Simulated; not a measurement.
## Ba3SrZn2W2O12: Electric field gradients

The cell is a computed structure from the Materials Project (it need not be an observed phase).

Space group R3m:H (No. 160); a = 5.8105, c = 28.4556 Å, γ = 120.00°.

| site | Wyckoff | site symmetry | x | y | z |
| --- | --- | --- | --- | --- | --- |
| Ba1 | 3a | 3m | 0.0000 | 0.0000 | 0.8750 |
| Ba2 | 3a | 3m | 0.0000 | 0.0000 | 0.1248 |
| Ba3 | 3a | 3m | 0.0000 | 0.0000 | 0.6252 |
| Sr | 3a | 3m | 0.0000 | 0.0000 | 0.3750 |
| Zn5 | 3a | 3m | 0.0000 | 0.0000 | 0.7499 |
| Zn6 | 3a | 3m | 0.0000 | 0.0000 | 0.2502 |
| W7 | 3a | 3m | 0.0000 | 0.0000 | 0.0004 |
| W8 | 3a | 3m | 0.0000 | 0.0000 | 0.4996 |
| O9 | 9b | .m | 0.6521 | 0.8261 | 0.7066 |
| O10 | 9b | .m | 0.3179 | 0.1589 | 0.5396 |
| O13 | 9b | .m | 0.1584 | 0.3168 | 0.4596 |
| O14 | 9b | .m | 0.8267 | 0.6533 | 0.2942 |

One atom of each set is listed; the run and its k-mesh use a cell of 20 atoms with edges of 10.06, 10.06, 10.06 Å.

Method: Kohn–Sham DFT, PBE, plane waves and PAW, scalar-relativistic, 420 eV cutoff, Γ-centred 5×5×5 k-points, Fermi–Dirac smearing 0.02 eV.

C_Q = eQV_zz/h, which is 24.18 MHz for Q = 1 b and V_zz = 10²¹ V/m²; η = (V_xx − V_yy)/V_zz.

137Ba: I = 3/2, Q = 236.0 mb; 87Sr: I = 9/2, Q = 305.0 mb; ⁶⁷Zn: I = 5/2, Q = 122.0 mb; O-17: I = 5/2, Q = -25.58 mb. Nuclear quadrupole moments: year-2017 set (Pyykkö).

| site | atoms | first shell | V_zz (10²¹ V/m²) | η | C_Q (MHz) |
| --- | --- | --- | --- | --- | --- |
| Ba1 | 1 | 12 O at 2.91–2.93 Å | 0.94 | 0.00 | 5.37 |
| Ba2 | 1 | 12 O at 2.90–2.91 Å | -0.14 | 0.00 | -0.817 |
| Ba3 | 1 | 12 O at 2.90–2.91 Å | 0.11 | 0.00 | 0.623 |
| Sr | 1 | 12 O at 2.89–2.91 Å | -0.48 | 0.00 | -3.54 |
| Zn5 | 1 | 6 O at 2.14 Å | 0.19 | 0.00 | 0.562 |
| Zn6 | 1 | 6 O at 2.15 Å | -0.17 | 0.00 | -0.516 |
| W7 | 1 | 6 O at 1.96 Å | 0.98 | 0.00 | – |
| W8 | 1 | 6 O at 1.96 Å | -0.82 | 0.00 | – |
| O9 | 3 | 1 W at 1.96 Å, 1 Zn at 2.14 Å, angle 180°; also 2 Ba at 2.90 Å, 2 Sr at 2.91 Å | 3.15 | 0.17 | -1.95 |
| O10 | 3 | 1 W at 1.96 Å, 1 Zn at 2.15 Å, angle 180°; also 4 Ba at 2.91 Å | 3.40 | 0.02 | -2.10 |
| O13 | 3 | 1 W at 1.96 Å, 1 Zn at 2.14 Å, angle 179°; also 1 Sr at 2.89 Å, 3 Ba at 2.91–2.93 Å | 3.25 | 0.11 | -2.01 |
| O14 | 3 | 1 W at 1.96 Å, 1 Zn at 2.15 Å, angle 179°; also 1 Sr at 2.89 Å, 3 Ba at 2.91–2.93 Å | 3.29 | 0.09 | -2.04 |

An axis of threefold or higher order runs through Ba1, Ba2, Ba3, Sr, Zn5 and Zn6 and others, so V_zz lies along it and η is zero. At O9, O10, O13 and O14 V_zz points along the shorter of its two bonds, to W (within 2°) in each case.

W has no stable isotope with a ground-state quadrupole moment in the table, so no C_Q is given.

The largest force is 0.6 eV/Å, so the atoms aren't at the calculated equilibrium and relaxing them would move these values. Without spin–orbit coupling the gradients at and beside W can be off by some per cent, at some sites by more.

The run took 89 s of wall time (88 s of CPU time) and 0.89 GiB at its peak, on 1 thread of AMD EPYC 7R43 64-Core Processor (Zen 3) (x86_64; 48 cores open to the job, memory cap 2.5 GiB, no GPU), a shared host with a load of 0.5 a core.
